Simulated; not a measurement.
Slab: WSeS, a slab with vacuum.

```
W Se S
1.0
     3.24783    0.00000    0.00000
    -1.62392    2.81270    0.00000
     0.00000    0.00000   22.77338
W Se S
2 2 2
Direct
  0.33333 0.66667 0.45132
  0.00000 0.00000 0.15055
  0.00000 0.00000 0.37720
  0.00000 0.00000 0.52538
  0.33333 0.66667 0.21810
  0.33333 0.66667 0.08305
```

| Item | Value |
| --- | --- |
| Program | unnamed code |
| Task | single point |
| Functional | PBE |
| Potentials or basis | built-in PAW |
| Cutoff | 420 eV (not typed: the program's choice for these potentials) |
| k mesh | 9 × 9 × 2 |
| Occupations | fermi-dirac, width 0.05 eV |
| Spin | no spin polarisation |

On this cell: largest force 0.335 eV/Å; band gap on the k mesh 0.77 eV, direct.

The same run follows on a disturbed copy (atoms moved at random, drawn with an rms of 0.05 Å):

```
W Se S
1.0
     3.24783    0.00000    0.00000
    -1.62392    2.81270    0.00000
     0.00000    0.00000   22.77338
W Se S
2 2 2
Direct
  0.33469 0.66485 0.45055
  0.00620 0.99962 0.15383
  0.98331 0.98167 0.37902
  0.99294 0.00144 0.52426
  0.34214 0.69113 0.21603
  0.32038 0.65167 0.08342
```

**Question.** What changes?

**Answer.** The energy moves by +49.4 meV/atom; largest force 3.223 eV/Å; band gap on the k mesh 0.62 eV, indirect (least direct gap 0.63 eV).

Forces on the atoms (eV/Å):
```
W   -0.683 -0.411  0.845
W   -0.773  0.509 -3.087
Se   0.371  0.477 -1.395
Se   0.312 -0.064  0.574
S    0.471 -0.846  2.534
S    0.303  0.335  0.528
```

Stress tensor (GPa, compression positive):
```
 2.66  0.02  0.08
 0.02  1.69 -2.01
 0.08 -2.01  4.73
```

Caveats: odd divisions of the mesh miss points on the zone boundary, where band edges often lie, so the gap on the mesh can be too wide; spin-orbit coupling is left out, which moves the levels of the heavy elements.

A k mesh can miss the band edges.

Time and hardware: of two timed runs behind this (PBE single point; inputs of 6 atoms), the shorter needed 7.9 s of wall time and the longer 25 s, on 2 threads of Arm Neoverse V2. Launch command: `dft run input.yaml --threads 2 --pin off --max-ram 5120MiB --backend cpu --events-out ev --progress --plain --runs-dir out`. The hosts were shared with other jobs. The program was a development build.
